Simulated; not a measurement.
A run of the program is set up as follows.

input.yaml

```yaml
crystal:
  lattice:
    - [3.196, 0.0, 0.0]
    - [0.0, 3.196, 0.0]
    - [0.0, 0.0, 3.196]
  atoms:
    - { symbol: In, position: [0.5, 0.5, 0.5] }
    - { symbol: Rh, position: [0.0, 0.0, 0.0] }
hamiltonian:
  xc: pbesol
  pseudopotentials: { kind: paw }
kpoints:
  mp_grid: { grid: [8, 8, 8] }
scf:
  occupations: { method: fermi_dirac, width: 0.05 }
output:
  forces: true
  stress: true
  eigenvalues: true
  write_density: true
  write_potential: true
  elf: true
  volumetric_format: npy
relax:
  f_tol: 0.01
  max_steps: 40
  cell: { stress_tol: 0.05 }
```

Potentials or basis: built-in PAW.

Run with:

```bash
$ dft run input.yaml --threads 2 --pin off --max-ram 5632MiB --backend cpu --events-out ev --progress --plain --runs-dir out
```

**Question.** Estimate the space group after relaxing (to 0.05 Å).

**Answer.** Pm-3m (No. 221).

**Question.** Estimate the relaxed cell.

**Answer.** a = 3.189 Å, b = 3.189 Å, c = 3.189 Å, α = 90.00°, β = 90.00°, γ = 90.00°.

**Question.** Estimate the band gap on the k mesh.

**Answer.** None (metal or under the smearing width).

**Question.** Predict the relaxed volume.

**Answer.** 16.22 Å³/atom.

Final structure:
```xyz
2
Lattice="3.1890 0.0000 0.0000 0.0000 3.1890 0.0000 0.0000 0.0000 3.1890" Properties=species:S:1:pos:R:3 pbc="T T T"
In    1.5945    1.5945    1.5945
Rh    0.0000    0.0000    0.0000
```

Caveat: the PAW data sets come from PBE, with cores solved anew for the run's functional, which leaves a small shift of forces and pressure.

Run time: the PBEsol cell relaxation behind this (2 atoms in its input) needed 8.1 s (wall time) on 2 threads of Intel Xeon at 2.5 GHz (Skylake/Cascade Lake), with a peak memory of 0.35 GiB. The host was shared, so the time is rough. The program was a development build.
